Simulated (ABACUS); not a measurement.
Input of an ABACUS 3.10.1 run:

The input INPUT:

```
INPUT_PARAMETERS
suffix              HgS
calculation         scf
basis_type          lcao
pseudo_dir          ./
orbital_dir         ./
symmetry            1
dft_functional      pbe
ecutwfc             100
pseudo_rcut         10
nspin               1
nbands              23
ks_solver           genelpa
smearing_method     fd
smearing_sigma      0.00367493
scf_thr             1e-07
scf_nmax            100
mixing_type         broyden
mixing_beta         0.7
cal_force           1
cal_stress          1
out_mul             1
out_chg             1
```

STRU

```
ATOMIC_SPECIES
Hg 200.5920 Hg_ONCV_PBE-1.2.upf
S 32.0600 S_ONCV_PBE-1.2.upf

NUMERICAL_ORBITAL
Hg_confined-atom_7au_4s3p3d1f.orb
S_confined-atom_7au_3s3p2d1f.orb

LATTICE_CONSTANT
7.8192648251

LATTICE_VECTORS
0.0000000000 0.7071067812 0.7071067812
0.7071067812 0.0000000000 0.7071067812
0.7071067812 0.7071067812 0.0000000000

ATOMIC_POSITIONS
Cartesian

Hg
0.0
1
0.0000000000 0.0000000000 0.0000000000 1 1 1

S
0.0
1
1.0606601718 1.0606601718 1.0606601718 1 1 1
```

The input KPT:

```
K_POINTS
0
Gamma
7 7 7 0 0 0
```

Potentials or basis: SG15 ONCV 1.2 PBE, TZDP LCAO (the cutoffs set its grid).

Command:

```sh
$ OMP_NUM_THREADS=1 mpirun -np 4 abacus > log
```

(1) What does it give for the band gap on the k mesh?

(2) What does it give for the Mulliken charges?

(3) Estimate the pressure.

Answers

(1) none (metal or under the smearing width).

(2) Hg +0.21; S -0.21 e.

(3) 4.8 GPa.

Caveat: the atomic orbitals were generated for these runs and aren't a published set; the basis of atomic orbitals isn't converged, which shifts pressures, moduli and gaps.

Cost: the PBE band structure behind this (2 atoms in its input) took 5.6 s of wall time on 4 MPI ranks of Intel Xeon 6975P-C (Granite Rapids). The host was shared, so the time is rough.
